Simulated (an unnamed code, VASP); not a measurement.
# Cross-check of In3Ga13O24 (Ga1.6In0.4O3, monoclinic beta-Ga2O3 type) between VASP and the unnamed code

Wanted: the spread between two codes on one cell, functional and k mesh. The cell is invented: As first built, before any earlier steps moved the atoms or strained the cell (in the runner's words): 1x2x1 conventional cells of the Ga2O3 type (40 atoms: 24 O, 13 Ga, 3 In); Ga/In share their sites, the best of 600 random draws by like-pair counts in two shells; start lattice of Ga2O3; atoms moved at random by 0.02 A. It may not be a known or stable phase. Of the first pair: The structure shown is the start of the unnamed-code relaxation below; VASP solves that cell, so the two are compared at the walk's first step.

Calculated with the unnamed code; plane waves, with VASP 6.6.1 beside it; PBE.

### 1. Starting point

The cell holds 40 atoms: 24 O, 13 Ga and 3 In. Its edges and angles: a = 12.640 Å, b = 6.312 Å, c = 5.974 Å, α = 90.0°, β = 103.7°, γ = 90.0°. It derives from Ga2O3 (Ga2O3 type, space group 12), repeated 1×2×1. As first built, before any earlier steps moved the atoms or strained the cell (in the runner's words): 1x2x1 conventional cells of the Ga2O3 type (40 atoms: 24 O, 13 Ga, 3 In); Ga/In share their sites, the best of 600 random draws by like-pair counts in two shells; start lattice of Ga2O3; atoms moved at random by 0.02 A.

### 2. The unnamed code: relaxation, PBE

The unnamed code runs on its default PAW (the set named soft_2) files.

The two programs are compared at the cell with which this relaxation starts, whose forces are those of its first step.

The input, input.yaml:

```yaml
crystal:
  lattice:
    - [12.64028, -0.0023, 0.01621]
    - [-0.00114, 6.31177, 0.00087]
    - [-1.42689, 0.00107, 5.80129]
  atoms:
    - { symbol: O, position: [0.15721, 0.00233, 0.10465] }
    - { symbol: O, position: [0.34039, 0.26998, 0.90391] }
    - { symbol: O, position: [0.15876, 0.00613, 0.54941] }
    - { symbol: O, position: [0.32325, 0.26288, 0.42482] }
    - { symbol: O, position: [0.50578, 0.01942, 0.26019] }
    - { symbol: O, position: [0.00303, 0.25022, 0.74309] }
    - { symbol: O, position: [0.68189, 0.25042, 0.12977] }
    - { symbol: O, position: [0.84133, 0.99708, 0.89049] }
    - { symbol: O, position: [0.68803, 0.24884, 0.56061] }
    - { symbol: O, position: [0.83107, 0.99076, 0.43872] }
    - { symbol: O, position: [0.99024, 0.24962, 0.25088] }
    - { symbol: O, position: [0.50674, 0.98466, 0.7419] }
    - { symbol: O, position: [0.15242, 0.49749, 0.10682] }
    - { symbol: O, position: [0.31884, 0.73347, 0.88815] }
    - { symbol: O, position: [0.16763, 0.48834, 0.56121] }
    - { symbol: O, position: [0.31186, 0.73716, 0.43277] }
    - { symbol: O, position: [0.51193, 0.4789, 0.27565] }
    - { symbol: O, position: [0.00525, 0.74757, 0.74489] }
    - { symbol: O, position: [0.6631, 0.74948, 0.1163] }
    - { symbol: O, position: [0.83919, 0.50062, 0.88985] }
    - { symbol: O, position: [0.67852, 0.74872, 0.57174] }
    - { symbol: O, position: [0.83209, 0.50827, 0.43905] }
    - { symbol: O, position: [0.99311, 0.74918, 0.25252] }
    - { symbol: O, position: [0.49635, 0.52639, 0.74309] }
    - { symbol: Ga, position: [0.08426, 0.99955, 0.79147] }
    - { symbol: Ga, position: [0.41439, 0.25483, 0.21257] }
    - { symbol: Ga, position: [0.15065, 0.25149, 0.3076] }
    - { symbol: Ga, position: [0.90983, 0.99836, 0.20485] }
    - { symbol: Ga, position: [0.66773, 0.00274, 0.32067] }
    - { symbol: Ga, position: [0.84643, 0.24883, 0.69437] }
    - { symbol: Ga, position: [0.08773, 0.49826, 0.79179] }
    - { symbol: Ga, position: [0.15092, 0.74929, 0.30031] }
    - { symbol: Ga, position: [0.33289, 0.50437, 0.68171] }
    - { symbol: Ga, position: [0.5958, 0.75093, 0.80052] }
    - { symbol: Ga, position: [0.90982, 0.50035, 0.20286] }
    - { symbol: Ga, position: [0.6703, 0.49733, 0.32282] }
    - { symbol: Ga, position: [0.84506, 0.74897, 0.68697] }
    - { symbol: In, position: [0.33476, 0.00159, 0.68457] }
    - { symbol: In, position: [0.59265, 0.26046, 0.79787] }
    - { symbol: In, position: [0.41707, 0.74418, 0.21254] }
kpoints:
  mp_grid: { grid: [1, 2, 2], shift: [0.0, 0.5, 0.5] }
hamiltonian:
  xc: pbe
scf:
  occupations: { method: fermi_dirac, width: 0.01 }
output:
  forces: true
  stress: true
relax:
  f_tol: 0.02
  max_steps: 25
  cell: { stress_tol: 0.1 }
```

Command:

```
> dft run input.yaml --threads 8 --pin off --max-ram 15360MiB --backend cpu --events-out ev --progress --plain --runs-dir out
```

Numbers of over 12 decimals in the logs are rounded to 6 here.

The log of the run:

```text
The last accepted step is kept in <dir> (removed where the run ends without a failure and the disk answers)
Engine: dft, x86_64-unknown-linux-gnu
Pseudopotentials: kind: paw
Pseudopotential: O, paw, valence charge 6, recommended cutoff 420 eV (normal), O.paw
Pseudopotential: Ga, paw, valence charge 13, recommended cutoff 420 eV (normal), Ga.paw
Pseudopotential: In, paw, valence charge 13, recommended cutoff 420 eV (normal), In.paw
Functional definition: PBE
  parameter kappa = 0.804
  parameter beta = 0.066725
  exchange = pbe_x(kappa = kappa, mu = beta*pi^2/3)
  correlation = pbe_c(beta = beta)
Crystal: 40 atoms, lattice volume = 462.988 Å³
Basis set: ecut = 420 eV, 9059 PW (Γ), exchange–correlation on 180×90×80 points (8 copies of the dense FFT grid, shifted against one another)
Bands: 216, of which v1, the nominal top of the filled ones, is band 176 counted from 1 (175 counted from 0)
Symmetry: 1 space group operations
Space group: P1 (ITA 1), of the structure as read, at distance tolerance 7.7e-5 Å
k-points: 2 of 4 (time reversal used)
Non-local potential: O, projectors of the file, l = 0: 2, l = 1: 2, l = 2: 1
Non-local potential: Ga, projectors of the file, l = 0: 2, l = 1: 2, l = 2: 3, l = 3: 1
Non-local potential: In, projectors of the file, l = 0: 2, l = 1: 2, l = 2: 2, l = 3: 2
PAW form: soft (Blöchl's): semilocal exchange-correlation on the pseudo side does not see the compensation charge
PAW one-centre angular grid: O, 110 points (default); XC on 64 Gauss nodes
PAW one-centre angular grid: Ga, 590 points (default); XC on 64 Gauss nodes
PAW one-centre angular grid: In, 590 points (default); XC on 64 Gauss nodes
Initial density: superposition of atomic densities (neutral atoms: chi_scale 0, normalization atom), corrected by the library's trained network
Initial wavefunctions: pseudopotential atomic-orbital guess
Functional: x = pbe(κ = 0.804, μ = 0.219515), c = pbe(β = 0.066725)
SCF iter   1: F=—  HF=-79601.337260 eV  |F-HF|=—  |Δ(HF+E_count)|=         —  Δρ=1.90e-3  dr2=2.16e-2  ethr=1.77e-3  ⟨swp⟩=6.0  Hψ=1587  notcnv=0  defer=1
preconditioner: auto → Resta (q_TF=auto, 2.606 Å⁻¹)  ε∞=4.6  [insulator: Δε(μ)=3.145 eV  Ē_g=17.003 eV  σ=0.010 eV  W_gap=1.00  n_scr=152 (ndim 8)  ℏωp=32.4 eV  f_vac=0.021  D(μ)=0.00/eV (n_scr^D=0)  ε∞_Penn≈4.6]
SCF iter   2: F=—  HF=-79601.338850 eV  |F-HF|=—  |Δ(HF+E_count)|=   1.59e-3  Δρ=9.20e-4  dr2=4.30e-3  ethr=6.13e-6  ⟨swp⟩=2.0  Hψ=858  notcnv=0  defer=72
SCF iter   3: F=—  HF=-79601.339474 eV  |F-HF|=—  |Δ(HF+E_count)|=   6.24e-4  Δρ=3.83e-4  dr2=1.21e-3  ethr=1.22e-6  ⟨swp⟩=2.0  Hψ=512  notcnv=0  defer=72
SCF iter   4: F=—  HF=-79601.339513 eV  |F-HF|=—  |Δ(HF+E_count)|=   3.90e-5  Δρ=1.33e-4  dr2=8.19e-5  ethr=3.43e-7  ⟨swp⟩=2.0  Hψ=512  notcnv=0  defer=72
SCF iter   5: F=—  HF=-79601.339295 eV  |F-HF|=—  |Δ(HF+E_count)|=   2.18e-4  Δρ=6.69e-5  dr2=1.82e-5  ethr=2.33e-8  ⟨swp⟩=2.0  Hψ=734  notcnv=0  defer=72
SCF iter   6: F=—  HF=-79601.339298 eV  |F-HF|=—  |Δ(HF+E_count)|=   3.17e-6  Δρ=2.15e-5  dr2=1.85e-6  ethr=5.17e-9  ⟨swp⟩=2.0  Hψ=708  notcnv=0  defer=72
SCF iter   7: F=—  HF=-79601.339299 eV  |F-HF|=—  |Δ(HF+E_count)|=   4.41e-7  Δρ=9.45e-6  dr2=3.42e-7  ethr=5.25e-10  ⟨swp⟩=2.0  Hψ=708  notcnv=0  defer=72
SCF iter   8: F=-79601.339299 eV  HF=-79601.339299 eV  |F-HF|=2.34e-8  |Δ(HF+E_count)|=   1.16e-7  Δρ=4.02e-6  dr2=7.19e-8  ethr=2.84e-11  ⟨swp⟩=4.0  Hψ=1288  notcnv=0
SCF 1 converged in 8 iterations: F = -79601.339299 eV  dr2 = 7.19e-8
  greatest PAW one-centre occupation: 0.998 electrons in one spin orbital (limit 2), on the Ga atom at site 35 (counted from 0), in its partial waves of l = 2
relax step   1: F+E_penalty+E_count = -79601.33929861 eV  Δ(F+E_penalty+E_count) = +0.000e0 eV  max|allowed force component| = 1.975e-2 eV/Å  Δτ_max = 0.0000 Å  P = +0.048 GPa  Ω = 462.988 Å³  (8 SCF iters, dr2 threshold 1.00e-7 eV, accepted)
Crystal: 40 atoms, lattice volume = 462.982 Å³
Basis set: ecut = 420 eV, 9067 PW (Γ), exchange–correlation on 180×90×80 points (8 copies of the dense FFT grid, shifted against one another)
Initial density: handed on by an earlier stage of this run
Initial wavefunctions: those handed on with the density
iter 1 solved again at ethr=1.82e-7 eV; its pass at ethr=3.10e-3 eV (dr2=6.42e-4 eV) is discarded
SCF iter   1: F=—  HF=-79601.340740 eV  |F-HF|=—  |Δ(HF+E_count)|=         —  Δρ=6.44e-4  dr2=6.42e-4  ethr=1.82e-7  ⟨swp⟩=5.5  Hψ=2074  notcnv=0
preconditioner: auto → Resta (q_TF=auto, 2.606 Å⁻¹)  ε∞=4.6  [insulator: Δε(μ)=3.131 eV  Ē_g=17.001 eV  σ=0.010 eV  W_gap=1.00  n_scr=152 (ndim 8)  ℏωp=32.4 eV  f_vac=0.020  D(μ)=0.00/eV (n_scr^D=0)  ε∞_Penn≈4.6]
SCF iter   2: F=—  HF=-79601.340588 eV  |F-HF|=—  |Δ(HF+E_count)|=   1.52e-4  Δρ=3.13e-4  dr2=1.52e-4  ethr=1.82e-7  ⟨swp⟩=3.0  Hψ=709  notcnv=0
[...]
iter 1 solved again at ethr=8.85e-8 eV; its pass at ethr=3.10e-3 eV (dr2=3.12e-4 eV) is discarded
SCF iter   1: F=—  HF=-79601.340062 eV  |F-HF|=—  |Δ(HF+E_count)|=         —  Δρ=1.20e-4  dr2=1.76e-6  ethr=8.85e-8  ⟨swp⟩=4.0  Hψ=2869  notcnv=0
[...]
SCF converged after 5 iterations
Free energy (F): -79601.340660 eV
Harris-Foulkes:  -79601.340660 eV  (|F-HF|=1.24e-9)
Internal energy: -79601.340660 eV  (E = F + TS)
E sigma→0 (E₀):  -79601.340660 eV
Fermi energy:    9.061927 eV
--- Per-component energies (eV) ---
  E_band       = -556.151731
  E_kinetic    = 6437.738656
  E_local      = -35469.837721  (includes V_loc(G=0)·N_el)
  E_nonlocal   = 7894.540401
  E_hartree    = 15600.891164
  E_xc         = -3280.475012
  E_vxc        = -3273.501854  (∫ρ·V_xc dr)
  E_paw        = -42253.897155  (= ΣΔE_a)
  E_vpaw       = -7346.932529  (= ΣTr[D̂ρ^β])
  E_aug_tail   = 0.057791  (compensation charges beyond the density's cutoff)
  E_ewald      = -28530.358785
  E_smearing   = -0.000000  (= −TS)
  E_closure    = -0.000000  (closes the sum)
  Σ components = -79601.340660   (vs F -79601.340660, Δ=0.00e0)
--- Forces (eV/Å), atoms counted from 1 ---
  atom   1  O     -0.00128249     0.00109690     0.00339054
  atom   2  O      0.00187359    -0.00037747    -0.00272861
  atom   3  O     -0.00260279    -0.00059033    -0.00415666
  atom   4  O      0.01060924     0.00358984     0.00536042
  atom   5  O     -0.00957144    -0.00167595    -0.00142134
  atom   6  O      0.00807863    -0.00099378     0.00133549
  atom   7  O     -0.00131927     0.00001036     0.00438935
  atom   8  O      0.00238369     0.00037055    -0.00331039
  atom   9  O     -0.00683940     0.00092390    -0.00086876
  atom  10  O      0.00805783     0.00137664     0.00565501
  atom  11  O     -0.00419501    -0.00084018    -0.00005131
  atom  12  O      0.00380060     0.00320605     0.00086560
  atom  13  O     -0.00161618    -0.00024994     0.00371315
  atom  14  O      0.00240358     0.00036867    -0.00743202
  atom  15  O     -0.00957180     0.00241191    -0.00627760
  atom  16  O      0.00774893    -0.00139901     0.00273966
  atom  17  O     -0.00792181    -0.00059560    -0.00324034
  atom  18  O      0.00703661     0.00057373     0.00065265
  atom  19  O     -0.00092508     0.00002700     0.00363210
  atom  20  O      0.00328936    -0.00021310    -0.00453666
  atom  21  O     -0.00808143     0.00016917    -0.00567810
  atom  22  O      0.00734545    -0.00223793     0.00494632
  atom  23  O     -0.00632404     0.00121709    -0.00094159
  atom  24  O      0.01173870    -0.00018654     0.00249966
[...]
atom  33  Ga     0.00179074    -0.00308804    -0.00340905
  atom  34  Ga    -0.00009316     0.00031958    -0.00182288
  atom  35  Ga    -0.00177389     0.00261173    -0.00001436
  atom  36  Ga     0.00027093     0.00264223     0.00179376
  atom  37  Ga     0.00225276     0.00086374     0.00027965
  atom  38  In    -0.00567882    -0.00087507     0.00284359
  atom  39  In    -0.00354281    -0.00240380    -0.00396402
  atom  40  In     0.00274208     0.00234885     0.00161213
  max |Σ_I F_I| component: 1.52e-6 eV/Å
--- Stress (GPa, compression-positive) ---
        0.048512       0.001000       0.001675
        0.001000      -0.051116       0.001111
        0.001675       0.001111      -0.053243
  P = ⅓ Tr σ = -0.0186 GPa (-0.186 kbar)
--- Relaxed structure (3 steps of the walk, 3 accepted, 1 SCFs on fresh bases) ---
  F+E_penalty+E_count = -79601.34066020 eV   max|allowed force component| = 1.174e-2 eV/Å   (the final SCF, on the basis selected at the relaxed cell)
  cell:  # Å, volume = 463.0809 Å³
    - [12.668393, -0.00221904, 0.032249]
    - [-0.00110172, 6.306699, 0.000707459]
    - [-1.422691, 0.000913069, 5.792444]
  atoms:
    - { symbol: O, position: [0.157195, 0.00233512, 0.104197] }
    - { symbol: O, position: [0.340136, 0.270054, 0.904522] }
    - { symbol: O, position: [0.158877, 0.00611859, 0.549337] }
    - { symbol: O, position: [0.323323, 0.263038, 0.425053] }
    - { symbol: O, position: [0.506169, 0.019536, 0.260595] }
    - { symbol: O, position: [0.00261809, 0.250236, 0.742787] }
    - { symbol: O, position: [0.681825, 0.250349, 0.129254] }
    - { symbol: O, position: [0.841222, 0.997052, 0.890884] }
    - { symbol: O, position: [0.688085, 0.248817, 0.560565] }
    - { symbol: O, position: [0.831049, 0.990773, 0.438738] }
    - { symbol: O, position: [0.990619, 0.249645, 0.251140] }
    - { symbol: O, position: [0.506369, 0.984443, 0.741850] }
    - { symbol: O, position: [0.152589, 0.497454, 0.106302] }
    - { symbol: O, position: [0.319098, 0.733543, 0.888917] }
    - { symbol: O, position: [0.167602, 0.488527, 0.561096] }
    - { symbol: O, position: [0.311795, 0.737154, 0.432772] }
    - { symbol: O, position: [0.512288, 0.478956, 0.275776] }
    - { symbol: O, position: [0.00484157, 0.747636, 0.744551] }
    - { symbol: O, position: [0.663318, 0.749406, 0.115856] }
    - { symbol: O, position: [0.839176, 0.500704, 0.890231] }
    - { symbol: O, position: [0.678468, 0.748709, 0.571568] }
    - { symbol: O, position: [0.832025, 0.508211, 0.439033] }
    - { symbol: O, position: [0.993481, 0.749137, 0.252728] }
    - { symbol: O, position: [0.495978, 0.526212, 0.742779] }
    - { symbol: Ga, position: [0.083907, 0.999620, 0.790998] }
    - { symbol: Ga, position: [0.414777, 0.254952, 0.213056] }
    - { symbol: Ga, position: [0.150771, 0.251529, 0.307555] }
    - { symbol: Ga, position: [0.910214, 0.998353, 0.205218] }
    - { symbol: Ga, position: [0.667868, 0.00264512, 0.320532] }
    - { symbol: Ga, position: [0.846258, 0.248829, 0.694330] }
    - { symbol: Ga, position: [0.087289, 0.498291, 0.791262] }
    - { symbol: Ga, position: [0.151063, 0.749247, 0.300327] }
    - { symbol: Ga, position: [0.332753, 0.504333, 0.681870] }
    - { symbol: Ga, position: [0.595368, 0.750690, 0.800102] }
    - { symbol: Ga, position: [0.910179, 0.500342, 0.203228] }
    - { symbol: Ga, position: [0.670423, 0.497338, 0.322644] }
    - { symbol: Ga, position: [0.844907, 0.748996, 0.686970] }
    - { symbol: In, position: [0.334649, 0.00170786, 0.684679] }
    - { symbol: In, position: [0.592301, 0.260300, 0.797436] }
    - { symbol: In, position: [0.417423, 0.744243, 0.213231] }
```

The job ended after 29 s (8 threads of Intel Xeon at 2.70GHz, shared host; peak memory 1.4 GiB).

### 3. VASP: single point, PBE, start cell, pair 1

The same cell, functional, mesh and smearing now go to VASP, with its own data sets.

Lines of VASP's logs that name or quote its potential files are left out.

The input, INCAR:

```
SYSTEM = In3Ga13O24
PREC = Accurate
ENCUT = 520
EDIFF = 1E-06
NELM = 120
ISMEAR = -1
SIGMA = 0.01
LREAL = Auto
ALGO = Normal
GGA = PE
NBANDS = 204
LORBIT = 11
LWAVE = .FALSE.
LCHARG = .FALSE.
ISIF = 2
ISYM = 0
LASPH = .TRUE.
GGA_COMPAT = .FALSE.
EFERMI = MIDGAP
KPAR = 2
```

The input, POSCAR:

```
In3Ga13O24
1.0
   12.6402800000     -0.0023000000      0.0162100000
   -0.0011400000      6.3117700000      0.0008700000
   -1.4268900000      0.0010700000      5.8012900000
O Ga In
24 13 3
Direct
    0.1572146861      0.0023368421      0.1046576739
    0.3403871392      0.2699743029      0.9039105866
    0.1587593860      0.0061278012      0.5494159367
    0.3232505784      0.2628722076      0.4248247216
    0.5057796309      0.0194216331      0.2601980620
    0.0030285157      0.2502169547      0.7430818351
    0.6818877312      0.2504257108      0.1297691944
    0.8413317500      0.9970867503      0.8904906576
    0.6880310352      0.2488339443      0.5606047157
    0.8310686681      0.9907588558      0.4387242177
    0.9902362588      0.2496144665      0.2508805982
    0.5067388076      0.9846638384      0.7418917355
    0.1524165758      0.4974890182      0.1068204678
    0.3188396967      0.7334682688      0.8881461694
    0.1676264742      0.4883392524      0.5612127509
    0.3118562587      0.7371552210      0.4327664166
    0.5119315533      0.4788961741      0.2756429949
    0.0052481880      0.7475739818      0.7448971759
    0.6631027104      0.7494729202      0.1163015577
    0.8391890577      0.5006167839      0.8898471217
    0.6785188791      0.7487200623      0.5717434954
    0.8320906446      0.5082637711      0.4390522834
    0.9931088814      0.7491739960      0.2525214088
    0.4963506832      0.5263890315      0.7430926909
    0.0842611420      0.9995527284      0.7914730200
    0.4143895386      0.2548295723      0.2125666953
    0.1506524216      0.2514853006      0.3075935063
    0.9098322017      0.9983528276      0.2048480688
    0.6677271048      0.0027397482      0.3206655347
    0.8464273335      0.2488372997      0.6943736521
    0.0877334453      0.4982524021      0.7917970591
    0.1509197213      0.7492867739      0.3003128118
    0.3328875793      0.5043650541      0.6817044303
    0.5958032493      0.7509325884      0.8005269032
    0.9098232894      0.5003470563      0.2028542725
    0.6703018276      0.4973242484      0.3228250502
    0.8450598990      0.7489671792      0.6869765134
    0.3347634483      0.0015902780      0.6845670706
    0.5926504406      0.2604672503      0.7978684965
    0.4170727262      0.7441861557      0.2125375234
```

The input, KPOINTS:

```
Points of the shifted mesh
4
Reciprocal
 0.0000000000  0.2500000000  0.2500000000 1
 0.0000000000  0.2500000000  0.7500000000 1
 0.0000000000  0.7500000000  0.2500000000 1
 0.0000000000  0.7500000000  0.7500000000 1
```

Potentials, in the order of the species: O, Ga_d and In_d (PBE family, release 64).

Command:

```
> mpirun -np 4 vasp_std
```

The log of the run:

```text
[banner, memory and clock lines left out]
running    4 mpi-ranks, on    1 nodes
[...]
LDA part: xc-table for (Slater+PW92), standard interpolation
 POSCAR, INCAR and KPOINTS ok, starting setup
[...]
entering main loop
       N       E                     dE             d eps       ncg     rms          rms(c)
DAV:   1     0.724926990134E+04    0.72493E+04   -0.13239E+05  1728   0.302E+03
DAV:   2     0.179394118282E+04   -0.54553E+04   -0.51036E+04  1632   0.934E+02
DAV:   3     0.721077505172E+01   -0.17867E+04   -0.16801E+04  2040   0.359E+02
DAV:   4    -0.249753406362E+03   -0.25696E+03   -0.25107E+03  1948   0.144E+02
[...]
DAV:  17    -0.234171566901E+03    0.25051E-05   -0.65803E-05  2416   0.583E-02    0.222E-02
DAV:  18    -0.234171563565E+03    0.33367E-05   -0.36986E-05  2224   0.591E-02    0.825E-03
DAV:  19    -0.234171563287E+03    0.27769E-06   -0.42320E-06  1496   0.269E-02
   1 F= -.23417156E+03 E0= -.23417156E+03  d E =0.000000E+00
```

Parts of OUTCAR (step 3):

```text
  Total        2.3437469      1.8655900      1.3433184      0.0079891      0.0212761      0.4086582
  in kB        8.1105799      6.4559090      4.6485786      0.0276463      0.0736263      1.4141695
  external PRESSURE =       6.4050225 kB  Pullay stress =       0.0000000 kB

 POSITION                                       TOTAL-FORCE (eV/Angst)
 -----------------------------------------------------------------------------------
      1.83790      0.01450      0.60970         0.028396      0.005745      0.002350
      3.01250      1.70420      5.24960        -0.031437     -0.004498     -0.003842
      1.22280      0.03890      3.18990        -0.003526     -0.002731     -0.024062
      3.47950      1.65890      2.47000         0.006212     -0.001881      0.027303
      6.02190      0.12170      1.51770         0.021394      0.004883      0.014379
     -1.02230      1.58010      4.31110        -0.011283     -0.000758     -0.009773
      8.43380      1.57920      0.76410         0.035892     -0.003917      0.004173
      9.36290      6.29240      5.18050        -0.030115     -0.008044      0.001201
      7.89670      1.56960      3.26360        -0.022075     -0.000049     -0.022158
      9.87780      6.25200      2.55950         0.022868      0.004047      0.029576
     12.15860      1.57350      1.47170         0.008239      0.001222      0.011221
      5.34560      6.21460      4.31300        -0.017938     -0.015471     -0.011837
      1.77360      3.13980      0.62260         0.028796     -0.001573     -0.004156
      2.76210      4.62970      5.15820        -0.034881      0.007121     -0.002264
[...]
-----------------------------------------------------------------------------------
    total drift:                                0.020542     -0.000114     -0.022945

  FREE ENERGIE OF THE ION-ELECTRON SYSTEM (eV)
  ---------------------------------------------------
  free  energy   TOTEN  =      -234.1715632870 eV

  energy  without entropy=     -234.1715632870  energy(sigma->0) =     -234.17156329

[... 3 further parts left out ...]
[key lines of the parts left out:]
E-fermi :   5.2009
```

The run ends at a pressure of 0.64 GPa, with forces up to 0.038 eV/Å.

[end of part 1 of 2]

[Lines on the potential files, build, host, timing and source positions are cut from VASP's logs without a mark.]

[Logs are printed without paths, hosts, clocks, repeated set-up lines and the standing remarks that a program may print on its own settings, such as how far it seeks lower states.]

[Hosts, paths, dates, database ids (printed as entryN), source tags and the programs' standing remarks are cut or masked in the printed files.]

[VASP runs that did not converge can be left out without a line of their own.]
